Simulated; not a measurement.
These are results of an electronic-structure code, DFT PBE, scalar-relativistic, plane waves, PAW, and for the lanthanide a 4f-in-core norm-conserving potential, not measurements. Cutoff 660 eV, Γ-centred meshes of about 0.25 Å⁻¹ or finer for metals and 0.3 Å⁻¹ for insulators (2π included), Gaussian smearing. No spin polarisation.

This relaxed NdAs cell comes from a structure search over trial cells.

```
CELL_PARAMETERS angstrom
0.00000 3.01420 3.01420
3.01420 0.00000 3.01420
3.01420 3.01420 0.00000
ATOMIC_POSITIONS crystal
Nd 0.00000 0.00000 0.00000
As 0.50000 0.50000 0.50000
```

**Question.** Is it a true minimum?

**Answer.** As far as tested, yes. The phonons at Γ show no imaginary mode. (Phonon run: 16×16×16 k mesh, Gaussian smearing of 0.10 eV.) After random moves of the atoms it relaxes back. Other q points weren't tested. The optical modes at Γ lie at 149 cm⁻¹. The cell is of the rock salt type. Nd is surrounded by 6 As at 3.01 Å; As is surrounded by 6 Nd at 3.01 Å. It has the structure into which a cell as deposited in COD relaxes.

Phonons of metals hang on the k mesh and the smearing.

The lanthanide is trivalent by construction, without f bands, f moments or other valences.

Wall time of the runs, where recorded: PBE cell relaxation (3 runs, 2 atoms), 36 to 41 s each on one thread; PBE phonon run, 49 s on 3 threads. They ran on Arm Neoverse V2. Each time covers all that its run computed. The hosts were shared, so the times are rough. The program was a development build.
